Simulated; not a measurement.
Equation of state of MnIr

Space group P4/mmm (No. 123). a = 2.726 Å, b = 2.726 Å, c = 3.643 Å, α = 90.00°, β = 90.00°, γ = 90.00°
```
atom  site  symmetry       x       y       z
  Mn    1d     4/mmm  0.5000  0.5000  0.5000
  Ir    1a     4/mmm  0.0000  0.0000  0.0000
```

The runs use the primitive cell with vectors (2.726, 0.000, 0.000), (0.000, 2.726, 0.000), (0.000, 0.000, 3.643) Å, to which the k mesh refers.

The cell comes from COD entry 1537920, which wasn't checked; take it as a given geometry.

The magnetic state is the one reached from the start moments; no search over orders was made, so it needn't be the ground state.

No spin–orbit coupling, which matters for the heavy atoms here.

Methods: DFT, PBE, all-electron LAPW, scalar-relativistic; DFT, PBE, PAW with the program's default frozen-core files, scalar-relativistic.

For LAPW: a Γ-centred 13×13×10 k mesh, Fermi–Dirac smearing of 0.05 eV, basis error target 0.25 meV/atom, spin-polarised from start moments Mn1 4 μB. PAW takes a cutoff of 420 eV at this cell. The runs share mesh, smearing and spin set-up. Plane-wave (PAW) pressures include the program's estimate of the Pulay term.

The cell above is scaled evenly, with fractional coordinates and shape held.

| V/V(cell) | V (Å³/atom) | P, LAPW (GPa) | P, PAW (GPa) | moment, LAPW (μB) |
| --- | --- | --- | --- | --- |
| 0.9405 | 12.729 | 4.49 | 4.48 | 1.27 |
| 0.9800 | 13.264 | -6.47 | -6.48 | 1.41 |
| 1.0000 | 13.535 | -10.42 | -10.37 | 1.56 |
| 1.0200 | 13.805 | ? | ? | ? |
| 1.0600 | 14.347 | -10.06 | -10.05 | 2.89 |

Fill in the row V/V(cell) = 1.0200.

P, LAPW (GPa) = -4.06, P, PAW (GPa) = -4.12, moment, LAPW (μB) = 2.67.

The moment jumps between volumes, so a single smooth equation of state doesn't describe these points.

Cost: 10 timed runs behind this (inputs of 2 atoms) needed 21 s to 4.8 min of wall time each (median 2.3 min), on one thread of Arm Neoverse V1. Launch command: `dft run input.yaml --threads 1 --pin off --max-ram 3072MiB --backend cpu --events-out ev --progress --plain --runs-dir out`. The hosts were shared with other jobs. The program was a development build.
